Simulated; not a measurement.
## Computed properties of InSb₂S₄Br (C2/m)

All numbers come from a PAW code. The values are computed, non-magnetic, and not measurements.

Structure: a 16-atom cell of InSb₂S₄Br (C2/m) from a materials database, at its r2SCAN+rVV10 minimum. Space group C2/m (No. 12), monoclinic; conventional cell a = 20.214 Å, b = 3.867 Å, c = 11.743 Å, β = 119.5°, 24.97 Å³ an atom. Around In lie 4 S at 2.55–2.60 Å and 2 Br at 2.82 Å; around Sb lie 5 S at 2.48–2.87 Å; around Sb lie 3 S at 2.49–2.58 Å; around S lie 3 Sb at 2.48–2.87 Å; around S lie 3 Sb at 2.49–2.67 Å; around S lie 3 In at 2.55–2.59 Å; around S lie 2 Sb at 2.58 Å and 1 In at 2.60 Å; around Br lie 2 In at 2.82 Å.

```cif
data_structure
_symmetry_space_group_name_H-M 'P 1'
_symmetry_Int_Tables_number 1
_cell_length_a 10.2904
_cell_length_b 10.2904
_cell_length_c 11.7430
_cell_angle_alpha 118.915
_cell_angle_beta 118.915
_cell_angle_gamma 21.658
_cell_volume 399.47
loop_
_atom_site_label
_atom_site_type_symbol
_atom_site_fract_x
_atom_site_fract_y
_atom_site_fract_z
_atom_site_occupancy
In1 In 0.33663 0.33663 0.56709 1
In2 In 0.66337 0.66337 0.43291 1
Sb1 Sb 0.70614 0.70614 0.09805 1
Sb2 Sb 0.04744 0.04744 0.78325 1
Sb3 Sb 0.95256 0.95256 0.21675 1
Sb4 Sb 0.29386 0.29386 0.90195 1
S1 S 0.31947 0.31947 0.13143 1
S2 S 0.89767 0.89767 0.97523 1
S3 S 0.78725 0.78725 0.65129 1
S4 S 0.46415 0.46415 0.78778 1
S5 S 0.21275 0.21275 0.34871 1
S6 S 0.53585 0.53585 0.21222 1
S7 S 0.68053 0.68053 0.86857 1
S8 S 0.10233 0.10233 0.02477 1
Br1 Br 0.10349 0.10349 0.53228 1
Br2 Br 0.89651 0.89651 0.46772 1
```

On this one geometry the levels give:
```
  level  k mesh  gap (eV)      kind                                           edges  least direct gap (eV)
PBE+SOC   8×8×4      1.47  indirect  (0.214, 0.214, 0.094) → (0.398, 0.398, -0.078)                   1.49
 r2SCAN   8×8×4      1.78  indirect  (0.214, 0.214, 0.094) → (0.398, 0.398, -0.078)                   1.81
  HSE06   4×4×2      2.19  indirect  (0.214, 0.214, 0.094) → (0.398, 0.398, -0.078)                   2.21
   PBE0   4×4×2      2.83  indirect  (0.214, 0.214, 0.094) → (0.398, 0.398, -0.078)                   2.85
```
Wave cutoffs: 420 eV, 500 eV (r2SCAN).
Points off the special ones are mesh points or PBE's searched band edges, reused at the other levels. PBE's own run along the path (1.52 eV) came before the search for the edges and missed one, so it isn't listed.

HSE06 gives an indirect gap of 2.19 eV, from k = (0.214, 0.214, 0.094) to k = (0.398, 0.398, -0.078); the least direct gap is 2.21 eV at Y₂–Γ (0.40 of the way from Y₂).

Direct and least gap lie within 0.04 eV at some levels, so the kind of gap isn't settled.

Only the levels marked +SOC include spin-orbit coupling.

Coordinates of k points refer to the reciprocal vectors of the primitive cell of the runs.

The meshes of the hybrids are coarse, so their gaps aren't converged to the digits shown.

Run times: 7 timed runs behind this (inputs of 16 atoms) took 31 s to 4.4 min of wall time each (median 53 s), on one NVIDIA H100 GPU, with 2 threads of AMD EPYC 7R13 (Zen 3). For example: PBE band structure, 31 s; r2SCAN single point, 40 s; r2SCAN+rVV10 relaxation, 56 s; HSE06 single point, 3.6 min; PBE0 single point, 4.4 min. This isn't a like-for-like benchmark. The hosts were shared with other jobs. The program was a development build.
